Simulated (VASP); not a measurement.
# FeSi2 (Linzhiite) (P4/mmm) in VASP: further runs

One crystal, FeSi2 (Linzhiite), is run at these levels: r2SCAN; tasks: single point.

Everything below comes from runs of VASP 6.6.1. Logs are shortened: lines on timing, memory, paths and dates and some standing lists are left out, and cuts for length are marked.

## Step 1: The crystal as given

Symmetry: P4/mmm, No. 123, tetragonal system. The conventional cell has a = 2.684 Å, b = 2.684 Å, c = 5.128 Å, α = 90.00°, β = 90.00°, γ = 90.00°. Around Fe (site symmetry 4/mmm) lie 8 Si at 2.35 Å and 4 Fe at 2.68 Å. Si (site symmetry 4mm) is surrounded by 4 Fe at 2.35 Å and 5 Si at 2.36 to 2.68 Å.

## Step 2: Single point, r2SCAN, collinear spin, ferromagnetic start

File INCAR:

```
  PREC = Accurate
  ENCUT = 450
  EDIFF = 0.01
  ISMEAR = 0
  SIGMA = 0.05
  LREAL = False
  LASPH = True
  NELM = 100
  ALGO = Normal
  ISIF = 2
  LWAVE = False
  LCHARG = False
  ISPIN = 2
  MAGMOM = 3 0 0
  LORBIT = 11
  LMAXMIX = 4
  METAGGA = R2SCAN
  LMIXTAU = True
  NBANDS = 19
  ADDGRID = False
```

File KPOINTS:

```
regular mesh
0
Gamma
  4 4 2
```

File POSCAR:

```
FeSi2
1.0
    2.6840000000      0.0000000000      0.0000000000
    0.0000000000      2.6840000000      0.0000000000
    0.0000000000      0.0000000000      5.1280000000
Fe Si
1 2
Direct
    0.0068590000      0.0204640000     -0.0048590000
    0.4922930000      0.4837960000      0.7126410000
    0.5107380000      0.4855670000      0.2782310000
```

Potentials or basis: VASP PAW PBE potentials, release 64 (Fe, Si).

Command:

```bash
$ cat potpaw_PBE.64/Fe/POTCAR potpaw_PBE.64/Si/POTCAR > POTCAR
$ mpirun -np 1 vasp_std > vasp.out
```

OUTCAR:

```text
PREC = Accurate
   ENCUT = 450
   EDIFF = 0.01
   ISMEAR = 0
   LREAL = False
   LASPH = True
   NELM = 100
   ISIF = 2
   ISPIN = 2
   LORBIT = 11
   METAGGA = R2SCAN

 Found     20 irreducible k-points:

 Following reciprocal coordinates:
            Coordinates               Weight
  0.000000  0.000000  0.000000      1.000000
  0.250000  0.000000  0.000000      2.000000
  0.000000  0.250000  0.000000      2.000000
  0.500000  0.000000  0.000000      1.000000
  0.000000  0.500000  0.000000      1.000000
  0.250000  0.250000  0.000000      2.000000
   k-points           NKPTS =     20   k-points in BZ     NKDIM =     20   number of bands    NBANDS=     19
   number of dos      NEDOS =    301   number of ions     NIONS =      3
   total plane-waves  NPLWV =  14400
   dimension x,y,z NGX =    20 NGY =   20 NGZ =   36
   dimension x,y,z NGXF=    40 NGYF=   40 NGZF=   72
   ions per type =               1   2
   NGX,Y,Z   is equivalent  to a cutoff of  12.39, 12.39, 11.67 a.u.
   NGXF,Y,Z  is equivalent  to a cutoff of  24.78, 24.78, 23.34 a.u.
 SYSTEM =  unknown system
   PREC   = accura    normal or accurate (medium, high low for compatibility)
   ISTART =      0    job   : 0-new  1-cont  2-samecut
   ICHARG =      2    charge: 1-file 2-atom 10-const
   ISPIN  =      2    spin polarized calculation?
   LNONCOLLINEAR =      F non collinear calculations
   LSORBIT =      F    spin-orbit coupling
   LASPH  =      T    aspherical Exc in radial PAW
   ENCUT  =  450.0 eV  33.07 Ry    5.75 a.u.   4.64  4.64  8.87*2*pi/ulx,y,z
   NELM   =    100;   NELMIN=  2; NELMDL= -5     # of ELM steps
   EDIFF  = 0.1E-01   stopping-criterion for ELM
   LREAL  =      F    real-space projection
   EDIFFG = 0.1E+00   stopping-criterion for IOM
   NSW    =      0    number of steps for IOM
   IBRION =     -1    ionic relax: 0-MD 1-quasi-New 2-CG
   NFREE  =      0    steps in history (QN), initial steepest desc. (CG)
   ISIF   =      2    stress and relaxation
   ISYM   =      2    0-nonsym 1-usesym 2-fastsym
   POTIM  = 0.5000    time-step for ionic-motion
   TEBEG  =    0.0;   TEEND  =   0.0 temperature during run
   PSTRESS=    0.0 pullay stress
   NELECT =      16.0000    total number of electrons
   NUPDOWN=      -1.0000    fix difference up-down
   EMIN   =  10.00;   EMAX   =-10.00  energy-range for DOS
   EFERMI =   0.00;   METHOD = LEGACY
   ISMEAR =     0;   SIGMA  =   0.05  broadening in eV -4-tet -1-fermi 0-gaus
   EFERMI_NEDOS =   21; number of points for ismear=-14 and -15
   IALGO  =     38    algorithm
   IMIX   =      4    mixing-type and parameters
     AMIX     =   0.40;   BMIX     =  1.00
     AMIX_MAG =   1.60;   BMIX_MAG =  1.00
  volume/ion in A,a.u.               =      12.31        83.10
  Fermi-wavevector in a.u.,A,eV,Ry     =   1.238636  2.340683 20.874330  1.534220
  Thomas-Fermi vector in A             =   2.373153
   LORBIT       =     11    0 simple, 1 ext, 2 COOP (PROOUT), +10 PAW based schemes
   METAGGA = R2SCAN    functional components
   LHFCALC =     F    Hartree Fock is set to
   AEXX    =    0.0000 exact exchange contribution
   IVDW    =     0    specifies the selected vdW correction
   LEPSILON=     F    determine dielectric tensor
   LRPA    =     F    only Hartree local field effects (RPA)
 spin polarized calculation
 Gauss-broadening in eV      SIGMA  =   0.05
  energy-cutoff  :      450.00
  volume of cell :       36.94
 maximum number of plane-waves:       821
 NGX is ok and might be reduce to    20
   NGX =  9   NGY =  9   NGZ = 17

 number of electron      15.9999997 magnetization       0.3790080

 Free energy of the ion-electron system (eV)
  ---------------------------------------------------
  ext. energy  EPLUGINS =         0.00000000
  ---------------------------------------------------
  free energy    TOTEN  =       -32.22941535 eV

  energy without entropy =      -32.22918278  energy(sigma->0) =      -32.22929906

 E-fermi :   9.9045     XC(G=0): -12.8228

 val. band max:        9.8391708807   @ k =   0.5000   0.5000   0.5000
 cond. band min:       9.9779797594   @ k =  -0.2500   0.5000   0.0000
 fundamental gap:      0.1388088787
 Fermi energy:         9.9044645345

 spin component 1

 k-point     1 :       0.0000    0.0000    0.0000
  band No.  band energies     occupation
      1      -4.7551      1.00000
      2       0.3711      1.00000
      3       1.5242      1.00000
      4       6.3572      1.00000
      5       7.8957      1.00000
      6       8.3681      1.00000
[... 11 lines left out ...]
     18      21.9267      0.00000
     19      25.2827      0.00000
[... 93 lines left out ...]
      3       3.7242      1.00000
      4       6.2058      1.00000
      5       6.6869      1.00000
      6       6.8771      1.00000
[... 11 lines left out ...]
     18      23.8206      0.00000
     19      27.3360      0.00000

 [... further k-points ...]

 spin component 2

 k-point     1 :       0.0000    0.0000    0.0000
  band No.  band energies     occupation
      1      -4.7071      1.00000
      2       0.3380      1.00000
      3       1.6236      1.00000
      4       6.9788      1.00000
      5       8.4065      1.00000
      6       8.6599      1.00000
[... 11 lines left out ...]
     18      21.9735      0.00000
     19      25.3028      0.00000
[... 93 lines left out ...]
      3       3.8101      1.00000
      4       6.5004      1.00000
      5       6.8695      1.00000
      6       6.9754      1.00000
[... 11 lines left out ...]
     18      23.7813      0.00000
     19      27.4115      0.00000

 [... further k-points ...]

------------------------ aborting loop because EDIFF is reached ----------------------------------------

  FORCE on cell =-STRESS in cart. coord.  units (eV):
  Direction    XX          YY          ZZ          XY          YZ          ZX
  --------------------------------------------------------------------------------------
  -------------------------------------------------------------------------------------
  Total        0.0923193      0.0704731     -0.0952627      0.0501859     -0.0309806     -0.2529654
  in kB        4.0039617      3.0564748     -4.1316210      2.1766040     -1.3436522    -10.9713131
  external PRESSURE =       0.9762719 kB  Pullay stress =       0.0000000 kB

 VOLUME and BASIS-vectors are now :
 -----------------------------------------------------------------------------
  energy-cutoff  :      450.00
  volume of cell :       36.94
      direct lattice vectors                 reciprocal lattice vectors
     2.684000000  0.000000000  0.000000000     0.372578241  0.000000000  0.000000000
     0.000000000  2.684000000  0.000000000     0.000000000  0.372578241  0.000000000
     0.000000000  0.000000000  5.128000000     0.000000000  0.000000000  0.195007800

 POSITION                                       TOTAL-FORCE (eV/Angst)
 -----------------------------------------------------------------------------------
      0.01841      0.05493      5.10308        -0.114295     -0.737838      0.035552
      1.32131      1.29851      3.65442         0.162012      0.381457      1.662846
      1.37082      1.30326      1.42677        -0.047717      0.356381     -1.698398
 -----------------------------------------------------------------------------------
    total drift:                               -0.000971      0.006461      0.000915

  FREE ENERGIE OF THE ION-ELECTRON SYSTEM (eV)
  ---------------------------------------------------
  free  energy   TOTEN  =       -32.2294153491 eV

  energy  without entropy=      -32.2291827801  energy(sigma->0) =      -32.22929906

 total charge

# of ion       s       p       d       tot
------------------------------------------
    1        0.450   0.686   6.633   7.769
    2        0.722   0.932   0.000   1.654
    3        0.721   0.931   0.000   1.653
--------------------------------------------------
tot          1.893   2.549   6.633  11.075

 magnetization (x)

# of ion       s       p       d       tot
------------------------------------------
    1       -0.002  -0.009   0.352   0.340
    2       -0.003   0.004   0.000   0.001
    3       -0.003   0.004   0.000   0.001
--------------------------------------------------
tot         -0.009  -0.001   0.352   0.342
```

It took 27 s on 1 thread of Intel Xeon 6975P-C (Granite Rapids), shared host; peak memory 0.16 GiB.

The run converged, but some of its settings lie outside the range that counts as converged, so its numbers aren't taken as properties of the crystal.

Results:

```yaml
Free_energy: -32.2294 eV
Pressure: 0.1 GPa
Largest_force: 1.736 eV/Å
Band_gap_on_the_k_mesh: none (metal or under the smearing width)
Net_moment: 0.38 μB per cell
Site_moments: Fe +0.34; Si +0.00 μB
Valence_electrons_inside_the_program's_atomic_spheres: Fe 7.77; Si 1.65
```

Caveat: the k mesh is coarse (spacing up to 0.61 Å⁻¹), so the values aren't converged; the PAW data sets were made with another functional, which shifts forces and pressure a little.

## Step 3: Single point, r2SCAN, collinear spin, ferromagnetic start

INCAR, as its differences from that of step 2:

```diff
@@ -2,3 +2,3 @@
   ENCUT = 450
-  EDIFF = 0.01
+  EDIFF = 0.001
   ISMEAR = 0
```

KPOINTS is that of step 2.

File POSCAR:

```
FeSi2
1.0
    2.6840000000      0.0000000000      0.0000000000
    0.0000000000      2.6840000000      0.0000000000
    0.0000000000      0.0000000000      5.1280000000
Fe Si
1 2
Direct
    0.0000000000      0.0000000000      0.0000000000
    0.5000000000      0.5000000000      0.7300000000
    0.5000000000      0.5000000000      0.2700000000
```

Potentials or basis: VASP PAW PBE potentials, release 64 (Fe, Si).

Command:

```bash
$ cat potpaw_PBE.64/Fe/POTCAR potpaw_PBE.64/Si/POTCAR > POTCAR
$ mpirun -np 1 vasp_std > vasp.out
```

It took 20 s on 1 thread of Intel Xeon 6975P-C (Granite Rapids), shared host; peak memory 0.15 GiB.

These settings aren't checked as converged: the numbers below hold their error.

What came out:

| Property | Result |
| --- | --- |
| Free energy | -32.3841 eV |
| Pressure | 1.6 GPa |
| Largest force | 0.039 eV/Å |
| Band gap on the k mesh | none (metal or under the smearing width) |
| Net moment | 0.39 μB per cell |
| Site moments | Fe +0.42; Si -0.01 μB |
| Valence electrons inside the program's atomic spheres | Fe 7.89; Si 1.64 |

Caveat: the k mesh is coarse (spacing up to 0.61 Å⁻¹), so the values aren't converged; the PAW data sets were made with another functional, which shifts forces and pressure a little.

(Part 1 of 2 ends here.)
